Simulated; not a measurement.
# SrBiClO2: one candidate structure, part 2 of 4

Where does SrBiClO2 go from the start given, structure listed in a database for this formula (Cmcm, No. 63)?

DFT PBEsol, scalar-relativistic, plane waves, PAW. Earlier steps stand in the parts before.

### Step 3. A loose first relaxation

The input, input.yaml:

```yaml
crystal:
  lattice:
    - [2.896572, -6.358909, 0.0]
    - [2.896572, 6.358909, 0.0]
    - [0.0, 0.0, 5.680544]
  atoms:
    - { symbol: Sr, position: [0.892022, 0.107978, 0.25] }
    - { symbol: Sr, position: [0.107978, 0.892022, 0.75] }
    - { symbol: Bi, position: [0.419288, 0.580712, 0.75] }
    - { symbol: Bi, position: [0.580712, 0.419288, 0.25] }
    - { symbol: Cl, position: [0.755615, 0.244385, 0.75] }
    - { symbol: Cl, position: [0.244385, 0.755615, 0.25] }
    - { symbol: O, position: [0.735419, 0.735419, 0.5] }
    - { symbol: O, position: [0.735419, 0.735419, 0.0] }
    - { symbol: O, position: [0.264581, 0.264581, 0.0] }
    - { symbol: O, position: [0.264581, 0.264581, 0.5] }
basis:
  ecutwfc: 420
kpoints:
  mp_grid: { grid: [4, 4, 4] }
hamiltonian:
  xc: pbesol
scf:
  occupations: { method: gaussian, width: 0.1 }
  lower_state_search: "off"
output:
  forces: true
  stress: true
  eigenvalues: true
relax:
  adjacent_minimum: "off"
  f_tol: 0.04
  max_steps: 70
  cell: { stress_tol: 0.4 }
```

Launch:

```console
$ dft run input.yaml --threads 1 --pin off --max-ram 2560MiB --backend cpu --events-out ev --progress --plain --runs-dir out
```

Output:

```text
Warning: RAYON_NUM_THREADS=1 ignored (pool sized by the plan → 1); use --threads N
Engine: dft, aarch64-unknown-linux-gnu
Pseudopotentials: kind: paw
Pseudopotential: Sr, paw, valence charge 10, recommended cutoff 420 eV (normal), Sr.paw
Pseudopotential: Bi, paw, valence charge 15, recommended cutoff 420 eV (normal), Bi.paw
Pseudopotential: Cl, paw, valence charge 7, recommended cutoff 420 eV (normal), Cl.paw
Pseudopotential: O, paw, valence charge 6, recommended cutoff 420 eV (normal), O.paw
Functional definition: PBEsol
  exchange = pbesol_x
  correlation = pbesol_c
Crystal: 10 atoms, lattice volume = 209.260 Å³
Basis set: ecut = 420 eV, 4115 PW (Γ), exchange–correlation on 96×96×80 points (8 copies of the dense FFT grid, shifted against one another)
Bands: 54, of which v1, the nominal top of the filled ones, is band 44 counted from 1 (43 counted from 0)
Symmetry: 8 space group operations
Space group: Cmcm (ITA 63), of the structure as read, at distance tolerance 5.9e-5 Å
k-points: 21 of 64
Non-local potential: Sr, projectors of the file, l = 0: 3, l = 1: 2, l = 2: 2
Non-local potential: Bi, projectors of the file, l = 0: 2, l = 1: 2, l = 2: 2, l = 3: 2
Non-local potential: Cl, projectors of the file, l = 0: 2, l = 1: 2, l = 2: 2
Non-local potential: O, projectors of the file, l = 0: 2, l = 1: 2, l = 2: 1
PAW form: soft (Blöchl's): semilocal exchange-correlation on the pseudo side does not see the compensation charge
PAW frozen core: Sr, regenerated for the run's functional, and the local potential with it (the file was generated under x = pbe(κ = 0.804, μ = 0.2195149727645171), c = pbe(β = 0.06672455060314922))
PAW frozen core: Bi, regenerated for the run's functional, and the local potential with it (the file was generated under x = pbe(κ = 0.804, μ = 0.2195149727645171), c = pbe(β = 0.06672455060314922))
PAW frozen core: Cl, regenerated for the run's functional, and the local potential with it (the file was generated under x = pbe(κ = 0.804, μ = 0.2195149727645171), c = pbe(β = 0.06672455060314922))
PAW frozen core: O, regenerated for the run's functional, and the local potential with it (the file was generated under x = pbe(κ = 0.804, μ = 0.2195149727645171), c = pbe(β = 0.06672455060314922))
PAW one-centre angular grid: Sr, 110 points (default); XC on 64 Gauss nodes
PAW one-centre angular grid: Bi, 590 points (default); XC on 64 Gauss nodes
PAW one-centre angular grid: Cl, 110 points (default); XC on 64 Gauss nodes
PAW one-centre angular grid: O, 110 points (default); XC on 64 Gauss nodes
Initial density: superposition of atomic densities (neutral atoms: chi_scale 0, normalization atom), corrected by the library's trained network
Initial wavefunctions: pseudopotential atomic-orbital guess
Functional: x = pbesol(κ = 0.804, μ = 0.12345679012345678), c = pbesol(β = 0.046)
SCF iter   1: F=—  HF=-35843.718335 eV  |F-HF|=—  |Δ(HF+E_count)|=         —  Δρ=1.07e-2  dr2=2.31e-1  ethr=1.77e-3  ⟨swp⟩=9.3  Hψ=5898  notcnv=0
preconditioner: auto → Resta (q_TF=auto, 2.362 Å⁻¹)  ε∞=3.1  [insulator: Δε(μ)=3.122 eV  Ē_g=16.175 eV  σ=0.100 eV  W_gap=1.00  n_scr=42 (ndim 8)  ℏωp=23.5 eV  f_vac=0.005  D(μ)=0.00/eV (n_scr^D=0)  ε∞_Penn≈3.1]
SCF iter   2: F=—  HF=-35843.671690 eV  |F-HF|=—  |Δ(HF+E_count)|=   4.66e-2  Δρ=2.60e-3  dr2=1.79e-2  ethr=2.62e-4  ⟨swp⟩=2.0  Hψ=1794  notcnv=0  defer=30
SCF iter   3: F=—  HF=-35843.668567 eV  |F-HF|=—  |Δ(HF+E_count)|=   3.12e-3  Δρ=6.78e-4  dr2=7.99e-4  ethr=2.04e-5  ⟨swp⟩=2.0  Hψ=1410  notcnv=0  defer=30
SCF iter   4: F=—  HF=-35843.668702 eV  |F-HF|=—  |Δ(HF+E_count)|=   1.35e-4  Δρ=1.09e-4  dr2=4.33e-5  ethr=9.08e-7  ⟨swp⟩=2.0  Hψ=1412  notcnv=0  defer=30
SCF iter   5: F=—  HF=-35843.668573 eV  |F-HF|=—  |Δ(HF+E_count)|=   1.28e-4  Δρ=3.76e-5  dr2=4.38e-6  ethr=4.91e-8  ⟨swp⟩=2.0  Hψ=1914  notcnv=0  defer=30
SCF iter   6: F=—  HF=-35843.668577 eV  |F-HF|=—  |Δ(HF+E_count)|=   3.48e-6  Δρ=9.93e-6  dr2=2.14e-7  ethr=4.97e-9  ⟨swp⟩=2.0  Hψ=1491  notcnv=0  defer=30
SCF iter   7: F=-35843.668577 eV  HF=-35843.668577 eV  |F-HF|=7.47e-9  |Δ(HF+E_count)|=   1.34e-7  Δρ=2.30e-6  dr2=1.02e-8  ethr=1.14e-10  ⟨swp⟩=12.0  Hψ=6015  notcnv=0
SCF 1 converged in 7 iterations: F = -35843.668577 eV  dr2 = 1.02e-8
relax step   1: F+E_penalty+E_count = -35843.66857710 eV  Δ(F+E_penalty+E_count) = +0.000e0 eV  max|allowed force component| = 4.259e-1 eV/Å  Δτ_max = 0.0000 Å  P = -3.475 GPa  Ω = 209.260 Å³  (7 SCF iters, dr2 threshold 1.00e-7 eV, accepted)
Crystal: 10 atoms, lattice volume = 195.807 Å³
Basis set: ecut = 420 eV, 3835 PW (Γ), exchange–correlation on 96×96×80 points (8 copies of the dense FFT grid, shifted against one another)
Initial density: handed on by an earlier stage of this run
Initial wavefunctions: those handed on with the density
iter 1 solved again at ethr=1.43e-4 eV; its pass at ethr=3.10e-3 eV (dr2=1.26e-1 eV) is discarded
SCF iter   1: F=—  HF=-35843.823790 eV  |F-HF|=—  |Δ(HF+E_count)|=         —  Δρ=5.93e-3  dr2=1.27e-1  ethr=1.43e-4  ⟨swp⟩=1.0  Hψ=6499  notcnv=0
preconditioner: auto → Resta (q_TF=auto, 2.388 Å⁻¹)  ε∞=3.2  [insulator: Δε(μ)=3.422 eV  Ē_g=16.481 eV  σ=0.100 eV  W_gap=1.00  n_scr=42 (ndim 8)  ℏωp=24.3 eV  f_vac=0.000  D(μ)=0.00/eV (n_scr^D=0)  ε∞_Penn≈3.2]
SCF iter   2: F=—  HF=-35843.793076 eV  |F-HF|=—  |Δ(HF+E_count)|=   3.07e-2  Δρ=2.35e-3  dr2=2.88e-2  ethr=1.43e-4  ⟨swp⟩=2.3  Hψ=1532  notcnv=0
SCF iter   3: F=—  HF=-35843.783680 eV  |F-HF|=—  |Δ(HF+E_count)|=   9.40e-3  Δρ=6.70e-4  dr2=1.61e-3  ethr=3.27e-5  ⟨swp⟩=2.8  Hψ=1735  notcnv=0
SCF iter   4: F=—  HF=-35843.783356 eV  |F-HF|=—  |Δ(HF+E_count)|=   3.23e-4  Δρ=1.93e-4  dr2=7.14e-5  ethr=1.83e-6  ⟨swp⟩=2.3  Hψ=1683  notcnv=0
SCF iter   5: F=—  HF=-35843.783309 eV  |F-HF|=—  |Δ(HF+E_count)|=   4.71e-5  Δρ=4.28e-5  dr2=4.24e-6  ethr=8.12e-8  ⟨swp⟩=2.2  Hψ=1606  notcnv=0
SCF iter   6: F=-35843.783311 eV  HF=-35843.783311 eV  |F-HF|=4.47e-8  |Δ(HF+E_count)|=   2.09e-6  Δρ=1.15e-5  dr2=2.51e-7  ethr=1.14e-9  ⟨swp⟩=9.5  Hψ=5653  notcnv=0
SCF 2 converged in 6 iterations: F = -35843.783311 eV  dr2 = 2.51e-7
relax step   2: F+E_penalty+E_count = -35843.78331149 eV  Δ(F+E_penalty+E_count) = -1.147e-1 eV  max|allowed force component| = 4.710e-1 eV/Å  Δτ_max = 0.0162 Å  P = +1.412 GPa  Ω = 195.807 Å³  energy of the carried Pulay correction = +2.334e-2 eV  (6 SCF iters, dr2 threshold 1.00e-6 eV, accepted)
Crystal: 10 atoms, lattice volume = 195.216 Å³
iter 1 solved again at ethr=3.53e-5 eV; its pass at ethr=3.10e-3 eV (dr2=3.10e-2 eV) is discarded
SCF iter   1: F=—  HF=-35843.815759 eV  |F-HF|=—  |Δ(HF+E_count)|=         —  Δρ=4.41e-3  dr2=3.19e-2  ethr=3.53e-5  ⟨swp⟩=2.3  Hψ=6553  notcnv=0
preconditioner: auto → Resta (q_TF=auto, 2.389 Å⁻¹)  ε∞=3.2  [insulator: Δε(μ)=3.335 eV  Ē_g=16.396 eV  σ=0.100 eV  W_gap=1.00  n_scr=42 (ndim 8)  ℏωp=24.4 eV  f_vac=0.002  D(μ)=0.00/eV (n_scr^D=0)  ε∞_Penn≈3.2]
SCF iter   2: F=—  HF=-35843.808513 eV  |F-HF|=—  |Δ(HF+E_count)|=   7.25e-3  Δρ=1.98e-3  dr2=5.72e-3  ethr=3.53e-5  ⟨swp⟩=2.3  Hψ=2021  notcnv=0
SCF iter   3: F=—  HF=-35843.807339 eV  |F-HF|=—  |Δ(HF+E_count)|=   1.17e-3  Δρ=3.91e-4  dr2=2.55e-4  ethr=6.50e-6  ⟨swp⟩=3.0  Hψ=2247  notcnv=0
SCF iter   4: F=—  HF=-35843.807288 eV  |F-HF|=—  |Δ(HF+E_count)|=   5.10e-5  Δρ=7.76e-5  dr2=1.27e-5  ethr=2.90e-7  ⟨swp⟩=3.0  Hψ=2126  notcnv=0
SCF iter   5: F=—  HF=-35843.807292 eV  |F-HF|=—  |Δ(HF+E_count)|=   3.66e-6  Δρ=2.19e-5  dr2=1.10e-6  ethr=1.44e-8  ⟨swp⟩=2.0  Hψ=1595  notcnv=0
SCF iter   6: F=-35843.807292 eV  HF=-35843.807292 eV  |F-HF|=5.17e-10  |Δ(HF+E_count)|=   6.54e-7  Δρ=4.86e-6  dr2=4.23e-8  ethr=1.14e-9  ⟨swp⟩=8.5  Hψ=4925  notcnv=0
SCF 3 converged in 6 iterations: F = -35843.807292 eV  dr2 = 4.23e-8
relax step   3: F+E_penalty+E_count = -35843.80729226 eV  Δ(F+E_penalty+E_count) = -2.398e-2 eV  max|allowed force component| = 3.385e-1 eV/Å  Δτ_max = 0.0466 Å  P = -0.091 GPa  Ω = 195.216 Å³  energy of the carried Pulay correction = +2.441e-2 eV  (6 SCF iters, dr2 threshold 1.00e-6 eV, accepted)
Crystal: 10 atoms, lattice volume = 196.478 Å³
Basis set: ecut = 420 eV, 3863 PW (Γ), exchange–correlation on 96×96×80 points (8 copies of the dense FFT grid, shifted against one another)
iter 1 solved again at ethr=5.55e-6 eV; its pass at ethr=3.10e-3 eV (dr2=4.88e-3 eV) is discarded
SCF iter   1: F=—  HF=-35843.816580 eV  |F-HF|=—  |Δ(HF+E_count)|=         —  Δρ=1.83e-3  dr2=5.03e-3  ethr=5.55e-6  ⟨swp⟩=2.8  Hψ=5431  notcnv=0
preconditioner: auto → Resta (q_TF=auto, 2.386 Å⁻¹)  ε∞=3.2  [insulator: Δε(μ)=3.331 eV  Ē_g=16.433 eV  σ=0.100 eV  W_gap=1.00  n_scr=42 (ndim 8)  ℏωp=24.3 eV  f_vac=0.002  D(μ)=0.00/eV (n_scr^D=0)  ε∞_Penn≈3.2]
SCF iter   2: F=—  HF=-35843.815211 eV  |F-HF|=—  |Δ(HF+E_count)|=   1.37e-3  Δρ=8.72e-4  dr2=1.18e-3  ethr=5.55e-6  ⟨swp⟩=2.2  Hψ=1624  notcnv=0
SCF iter   3: F=—  HF=-35843.814860 eV  |F-HF|=—  |Δ(HF+E_count)|=   3.51e-4  Δρ=1.70e-4  dr2=8.50e-5  ethr=1.34e-6  ⟨swp⟩=2.1  Hψ=1834  notcnv=0
SCF iter   4: F=—  HF=-35843.814779 eV  |F-HF|=—  |Δ(HF+E_count)|=   8.09e-5  Δρ=3.04e-5  dr2=1.98e-6  ethr=9.66e-8  ⟨swp⟩=2.3  Hψ=1704  notcnv=0
iter 5 did not close the SCF: its close was put off for the readings that it lacked (scf_convergence_deferred on its scf_iter line)
SCF iter   5: F=-35843.814780 eV  HF=-35843.814779 eV  |F-HF|=1.26e-8  |Δ(HF+E_count)|=   7.77e-7  Δρ=7.38e-6  dr2=9.05e-8  ethr=2.25e-9  ⟨swp⟩=2.7  Hψ=1901  notcnv=0
SCF iter   6: F=-35843.814780 eV  HF=-35843.814780 eV  |F-HF|=6.78e-9  |Δ(HF+E_count)|=   4.30e-8  Δρ=3.06e-6  dr2=1.38e-8  ethr=1.03e-10  ⟨swp⟩=4.9  Hψ=4863  notcnv=0
SCF 4 converged in 6 iterations: F = -35843.814780 eV  dr2 = 1.38e-8
relax step   4: F+E_penalty+E_count = -35843.81477953 eV  Δ(F+E_penalty+E_count) = -7.487e-3 eV  max|allowed force component| = 3.926e-2 eV/Å  Δτ_max = 0.0240 Å  P = -0.088 GPa  Ω = 196.478 Å³  energy of the carried Pulay correction = +2.214e-2 eV  (6 SCF iters, dr2 threshold 1.00e-6 eV, accepted)
Initial wavefunctions: pseudopotential atomic-orbital guess (no wavefunctions were taken with the density)
iter 1 solved again at ethr=1.21e-6 eV; its pass at ethr=3.10e-3 eV (dr2=1.07e-3 eV) is discarded
SCF iter   1: F=—  HF=-35843.799061 eV  |F-HF|=—  |Δ(HF+E_count)|=         —  Δρ=2.94e-4  dr2=2.55e-5  ethr=1.21e-6  ⟨swp⟩=3.0  Hψ=8493  notcnv=0
preconditioner: auto → Resta (q_TF=auto, 2.386 Å⁻¹)  ε∞=3.2  [insulator: Δε(μ)=3.332 eV  Ē_g=16.425 eV  σ=0.100 eV  W_gap=1.00  n_scr=42 (ndim 8)  ℏωp=24.3 eV  f_vac=0.002  D(μ)=0.00/eV (n_scr^D=0)  ε∞_Penn≈3.2]
SCF iter   2: F=—  HF=-35843.799055 eV  |F-HF|=—  |Δ(HF+E_count)|=   6.00e-6  Δρ=1.39e-4  dr2=4.62e-6  ethr=2.89e-8  ⟨swp⟩=2.0  Hψ=1828  notcnv=0
SCF iter   3: F=—  HF=-35843.798984 eV  |F-HF|=—  |Δ(HF+E_count)|=   7.12e-5  Δρ=2.48e-5  dr2=1.58e-7  ethr=5.25e-9  ⟨swp⟩=2.0  Hψ=1806  notcnv=0
iter 4 did not close the SCF: its close was put off for the readings that it lacked (scf_convergence_deferred on its scf_iter line)
SCF iter   4: F=-35843.798985 eV  HF=-35843.798985 eV  |F-HF|=4.15e-10  |Δ(HF+E_count)|=   3.48e-7  Δρ=9.21e-7  dr2=7.02e-10  ethr=1.79e-10  ⟨swp⟩=2.0  Hψ=1921  notcnv=0
iter 5 did not close the SCF: its close was put off for the readings that it lacked (scf_convergence_deferred on its scf_iter line)
SCF iter   5: F=-35843.798985 eV  HF=-35843.798985 eV  |F-HF|=2.18e-11  |Δ(HF+E_count)|=  7.93e-10  Δρ=2.56e-7  dr2=1.17e-10  ethr=1.00e-12  ⟨swp⟩=2.0  Hψ=2034  notcnv=0
SCF iter   6: F=-35843.798985 eV  HF=-35843.798985 eV  |F-HF|=0.00e0  |Δ(HF+E_count)|=  2.91e-11  Δρ=3.59e-8  dr2=2.52e-12  ethr=1.00e-12  ⟨swp⟩=3.5  Hψ=3446  notcnv=0
SCF 5 converged in 6 iterations: F = -35843.798985 eV  dr2 = 2.52e-12
relax step   5: F+E_penalty+E_count = -35843.79898455 eV  Δ(F+E_penalty+E_count) = +1.579e-2 eV  max|allowed force component| = 3.897e-2 eV/Å  Δτ_max = 0.0000 Å  P = -0.229 GPa  Ω = 196.478 Å³  stress off target by 2.83e-1 GPa  SCF on the basis re-selected at this cell (its energy is not comparable with the rows above)  (6 SCF iters)
basis re-selected at this cell: Δ(F+E_penalty+E_count) = +1.579e-2 eV, ΔP = -0.141 GPa vs the last step (what re-selecting the basis moved, of the pressure what is left beyond the Pulay correction that the steps carried, after the strain that the cell walked since its last selection, with what the two solves' SCF thresholds leave and, on support functions, any second-order correction that the steps lacked; it is no measure of the basis error at this ecutwfc). This SCF's stress stands 2.83e-1 GPa from its target on what of the cell is left free (relax.cell.stress_tol is 4.00e-1 GPa) and its largest allowed force component is 3.90e-2 eV/Å (relax.f_tol is 4.00e-2 eV/Å): within both
SCF converged after 6 iterations
Free energy (F): -35843.798985 eV
Harris-Foulkes:  -35843.798985 eV  (|F-HF|=0.00e0)
Internal energy: -35843.798985 eV  (E = F + TS)
E sigma→0 (E₀):  -35843.798985 eV
Fermi energy:    8.617206 eV
--- Per-component energies (eV) ---
  E_band       = -417.346729
  E_kinetic    = 2118.077961
  E_local      = -7027.775035  (includes V_loc(G=0)·N_el)
  E_nonlocal   = 1791.409418
  E_hartree    = 2366.024951
  E_xc         = -1149.624866
  E_vxc        = -1231.225322  (∫ρ·V_xc dr)
  E_paw        = -28203.912727  (= ΣΔE_a)
  E_vpaw       = -799.892393  (= ΣTr[D̂ρ^β])
  E_aug_tail   = 0.008767  (compensation charges beyond the density's cutoff)
  E_ewald      = -5738.753669
  E_core_change = 0.746215  (= ΣΔE_core)
  E_smearing   = -0.000000  (= −TS)
  E_closure    = -0.000000  (closes the sum)
  Σ components = -35843.798985   (vs F -35843.798985, Δ=0.00e0)
--- Forces (eV/Å), atoms counted from 1 ---
  atom   1  Sr     0.00000000     0.00552786     0.00000000
  atom   2  Sr     0.00000000    -0.00552786     0.00000000
  atom   3  Bi     0.00000000    -0.03897049     0.00000000
  atom   4  Bi     0.00000000     0.03897049     0.00000000
  atom   5  Cl     0.00000000     0.00414916     0.00000000
  atom   6  Cl     0.00000000    -0.00414916     0.00000000
  atom   7  O     -0.02342682     0.00000000     0.00000000
  atom   8  O     -0.02342682     0.00000000    -0.00000000
  atom   9  O      0.02342682     0.00000000    -0.00000000
  atom  10  O      0.02342682    -0.00000000     0.00000000
  max |Σ_I F_I| component: 3.47e-18 eV/Å
--- Stress (GPa, compression-positive) ---
       -0.239099       0.000000       0.000000
        0.000000      -0.283292       0.000000
        0.000000       0.000000      -0.164510
  P = ⅓ Tr σ = -0.2290 GPa (-2.290 kbar)
--- Band table (eV; the first three rows and the last of 21) ---
  k-point 0: bands = ["-25.5950", "-25.5671", "-14.7695", "-14.7543", "-14.6711", "-14.5168", "-14.5144", "-14.5108", "-14.5087", "-14.4784", "-14.4485", "-14.4445", "-10.9348", "-9.7655", "-9.7017", "-8.3804", "-7.7695", "-7.7255", "-7.7164", "-7.6355", "-7.1700", "-6.9812", "-6.6708", "-6.6478", "-2.9143", "-0.7270", "2.4454", "3.1886", "3.2262", "3.9912", "4.0731", "4.4760", "4.4962", "5.1321", "5.1409", "5.1640", "5.4007", "5.4740", "5.4903", "5.9841", "6.3737", "6.4292", "6.4528", "6.5184", "10.5686", "10.7952", "10.8355", "12.4126", "12.6682", "12.9695", "13.5600", "13.5813", "13.8722", "13.9791"]
  k-point 1: bands = ["-25.5908", "-25.5711", "-14.7590", "-14.7236", "-14.6905", "-14.5422", "-14.5141", "-14.5115", "-14.5051", "-14.5019", "-14.4482", "-14.4342", "-10.7703", "-9.9073", "-9.6156", "-8.7022", "-7.7906", "-7.7045", "-7.5629", "-7.5071", "-7.2926", "-7.0452", "-6.6536", "-6.6317", "-2.5567", "-1.0033", "2.8342", "3.0893", "3.2132", "3.6460", "4.3559", "4.5712", "4.5945", "4.7414", "5.1045", "5.4526", "5.4635", "5.4934", "5.5788", "5.8582", "5.9523", "6.2213", "6.4054", "6.5227", "10.8984", "10.9915", "11.3301", "11.9992", "12.0035", "13.3389", "13.7098", "13.8355", "14.1060", "14.3124"]
  k-point 2: bands = ["-25.5809", "-25.5809", "-14.7289", "-14.7289", "-14.6416", "-14.6416", "-14.5103", "-14.5103", "-14.4996", "-14.4996", "-14.4415", "-14.4415", "-10.3576", "-10.3576", "-9.2150", "-9.2150", "-7.7606", "-7.7606", "-7.4349", "-7.4349", "-7.2288", "-7.2288", "-6.6354", "-6.6354", "-1.7464", "-1.7464", "3.0140", "3.0140", "3.8028", "3.8028", "4.1958", "4.1958", "4.6734", "4.6734", "4.9624", "4.9624", "5.5135", "5.5135", "5.5891", "5.5891", "6.2874", "6.2874", "6.3890", "6.3890", "11.2256", "11.2256", "11.7405", "11.7405", "12.3326", "12.3326", "13.8883", "13.8883", "14.2607", "14.2607"]
  k-point 20: bands = ["-25.5808", "-25.5808", "-14.7284", "-14.7284", "-14.6415", "-14.6415", "-14.5105", "-14.5105", "-14.4991", "-14.4991", "-14.4420", "-14.4420", "-10.3661", "-10.3661", "-9.2199", "-9.2199", "-7.6672", "-7.6672", "-7.5363", "-7.5363", "-7.2219", "-7.2219", "-6.6100", "-6.6100", "-1.7803", "-1.7803", "3.2917", "3.2917", "3.9124", "3.9124", "4.1397", "4.1397", "4.6927", "4.6927", "4.8223", "4.8223", "5.3386", "5.3386", "5.5679", "5.5679", "6.1330", "6.1330", "6.2769", "6.2769", "11.2707", "11.2707", "12.3505", "12.3505", "12.4570", "12.4570", "13.4978", "13.4978", "14.3934", "14.3934"]
--- Relaxed structure (4 steps of the walk, 4 accepted, 1 SCFs on fresh bases) ---
  F+E_penalty+E_count = -35843.79898455 eV   max|allowed force component| = 3.897e-2 eV/Å   (the final SCF, on the basis selected at the relaxed cell)
  cell:  # Å, volume = 196.4783 Å³
    - [2.8472834051908276, -6.173765141285034, 0.0]
    - [2.8472834051908276, 6.173765141285034, 0.0]
    - [0.0, 0.0, 5.588610349947969]
  atoms:
    - { symbol: Sr, position: [0.8906696137910763, 0.1093303862089236, 0.25] }
    - { symbol: Sr, position: [0.1093303862089236, 0.8906696137910763, 0.75] }
    - { symbol: Bi, position: [0.41664658123247833, 0.5833534187675217, 0.75] }
    - { symbol: Bi, position: [0.5833534187675217, 0.41664658123247833, 0.25] }
    - { symbol: Cl, position: [0.7559717724009086, 0.24402822759909137, 0.75] }
    - { symbol: Cl, position: [0.24402822759909137, 0.7559717724009086, 0.25] }
    - { symbol: O, position: [0.7356856787142689, 0.7356856787142689, 0.5] }
    - { symbol: O, position: [0.7356856787142689, 0.7356856787142689, -6.780794037990854e-35] }
    - { symbol: O, position: [0.2643143212857311, 0.2643143212857311, 0.0] }
    - { symbol: O, position: [0.2643143212857311, 0.2643143212857311, 0.5] }
```

Run time: 79 s. Hardware: 1 thread of Arm Neoverse V1, shared host; peak memory 0.55 GiB.

The steps of the relaxation:

| step | E - E(step 1) (eV/cell) | largest force component (eV/Å) | pressure (GPa) | volume (Å³) |
| --- | --- | --- | --- | --- |
| 1 | 0.0000 | 0.4259 | -3.48 | 209.26 |
| 2 | -0.1147 | 0.4710 | 1.41 | 195.81 |
| 3 | -0.1387 | 0.3385 | -0.09 | 195.22 |
| 4 | -0.1462 | 0.0393 | -0.09 | 196.48 |
| 5 | -0.1304 | 0.0390 | -0.23 | 196.48 |

Step 1 is the start. Step 5 repeats the geometry before it on a plane-wave basis chosen anew for that cell, so its energy need not be comparable with the rows above.

Lengths and angles in the start's conventional setting:

|  | before | after | change |
| --- | --- | --- | --- |
| a (Å) | 5.793 | 5.695 | -1.7 % |
| b (Å) | 12.718 | 12.348 | -2.9 % |
| c (Å) | 5.681 | 5.589 | -1.6 % |
| volume (Å³/atom) | 20.93 | 19.65 | -6.1 % |
| shortest distance (Å) | 2.220 | 2.194 | -1.2 % |
| space group (0.01 Å) | Cmcm | Cmcm | same |

Forces and stress were held to the start's 8 operations: a distortion of lower symmetry was not tested.

(Continued in part 3 of 4.)
